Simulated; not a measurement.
# Ta2Be17: do the settings matter for the field gradients?

Cell: a Materials Project structure (computed, not necessarily an observed phase), atoms as given.

```cif
data_Ta2Be17
_symmetry_space_group_name_H-M 'R-3m:H'
_symmetry_Int_Tables_number 166
_cell_length_a 7.3549
_cell_length_b 7.3549
_cell_length_c 10.7015
_cell_angle_alpha 90.000
_cell_angle_beta 90.000
_cell_angle_gamma 120.000
loop_
_atom_site_label
_atom_site_type_symbol
_atom_site_symmetry_multiplicity
_atom_site_Wyckoff_symbol
_atom_site_fract_x
_atom_site_fract_y
_atom_site_fract_z
Ta Ta 6 c 0.0000 0.0000 0.8404
Be3 Be 6 c 0.0000 0.0000 0.5991
Be5 Be 9 e 0.1667 0.3333 0.3333
Be8 Be 18 g 0.0000 0.7043 0.5000
Be14 Be 18 h 0.6610 0.8305 0.6779
```

One atom of each set is listed; the run and its k-mesh use a cell of 19 atoms with edges of 5.55, 5.55, 5.55 Å.

Reference run. The numbers come from a DFT calculation (PBE, plane waves and PAW, scalar-relativistic, 420 eV cutoff, Γ-centred 6×6×6 k-points, Fermi–Dirac smearing 0.05 eV).

Question: The input is changed as follows: `basis.ecutrho_ratio`: not typed → 8; `scf.eigensolver.kind`: not typed → davidson; `scf.occupations.method`: fermi_dirac → gaussian; `scf.occupations.width`: 0.05 → 0.001. What happens to V_zz (10²¹ V/m²) and η?

Answer: 

| site | V_zz reference | η reference | V_zz changed | η changed |
| --- | --- | --- | --- | --- |
| Ta | 2.77 | 0.00 | 2.43 | 0.00 |
| Be3 | -0.23 | 0.00 | -0.24 | 0.00 |
| Be5 | 0.15 | 0.20 | 0.14 | 0.20 |
| Be8 | 0.27 | 0.94 | 0.27 | 0.93 |
| Be14 | 0.096 | 0.57 | 0.097 | 0.57 |

The largest change of V_zz is on Ta, from 2.77 to 2.43. In per cent, |V_zz| changes by -12 on Ta (all sites that start above 2). SCF iterations: 6 and 6.

On the reference run: With no gap above 0.1 eV, as in a metal, the gradients converge slowly in k; expect changes of a tenth or more on a denser mesh. Without spin–orbit coupling the gradients at and beside Ta can be off by some per cent, at some sites by more. With these PAW files V_zz is typically within 2 to 3 % of all-electron values, but misses above 10 % occur on Ta.

Run times: of two timed runs behind this (inputs of 19 atoms), the shorter needed 23 s of wall time and the longer 24 s, on one thread of Arm Neoverse V2. Launch command: `dft run input.yaml --threads 1 --pin off --max-ram 2560MiB --backend cpu --events-out ev --progress --plain --runs-dir out`. The hosts were shared, and the program was a development build.
